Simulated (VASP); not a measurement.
HfS: atomic charges with PBE+TS

Crystal: HfS.

```
Hf S
1.0
     3.44360    0.02221    0.05927
    -1.70256    2.91255   -0.05354
     0.06004   -0.02796    3.38172
Hf S
1 1
Direct
  0.00000 0.00000 0.00000
  0.66667 0.33333 0.50000
```

The cell comes from a database or a generator and needn't be the stable form of this composition.

The cell isn't the ideal one: cell strained at random at fixed volume.

| Item | Value |
| --- | --- |
| Program | VASP 6.6.1 |
| Task | atomic charges |
| Functional | PBE |
| Dispersion | TS |
| Potentials or basis | VASP PAW PBE potentials, release 64 (Hf_pv, S) |
| Cutoff | 520 eV |
| k mesh | 9 × 9 × 8 |
| Occupations | gaussian, width 0.01 eV |
| Spin | no spin polarisation |
| Further INCAR settings | ALGO = Normal; EDIFF = 1e-06 |

```yaml
Pressure: -5.4 GPa
Largest_force: 0.114 eV/Å
Band_gap_on_the_k_mesh: none (metal or under the smearing width)
Valence_electrons_inside_the_program's_atomic_spheres: Hf 8.42; S 3.77
Hirshfeld_charges: Hf +0.21; S -0.21 e
Dispersion_energy_per_atom: -0.605 eV
```

Forces on the atoms (eV/Å):
```
Hf   0.089  0.071 -0.006
S   -0.089 -0.071  0.006
```

Stress tensor (GPa, compression positive):
```
-7.56 -1.27 -5.20
-1.27 -4.72  2.74
-5.20  2.74 -3.94
```

Levels at points of the mesh, in eV from the Fermi level:
```tsv
k point	band 6	band 7	band 8	band 9	band 10	band 11
(0.00, 0.00, 0.00)	-4.19	-3.76	-3.12	1.30	2.43	2.49
(0.00, 0.00, 0.50)	-3.89	-3.79	-0.28	0.04	1.69	1.94
```

Run time: 110 s on 1 thread of Intel(R) Xeon(R) Platinum 8375C CPU @ 2.90GHz (Ice Lake) (shared host), peak memory 0.28 GiB.

Caveat: atom-pairwise D2, TS and ULG terms overbind metals; pairwise dispersion overbinds metals, which lowers pressure and volume. Spin-orbit coupling is left out, which matters for the levels of Hf.
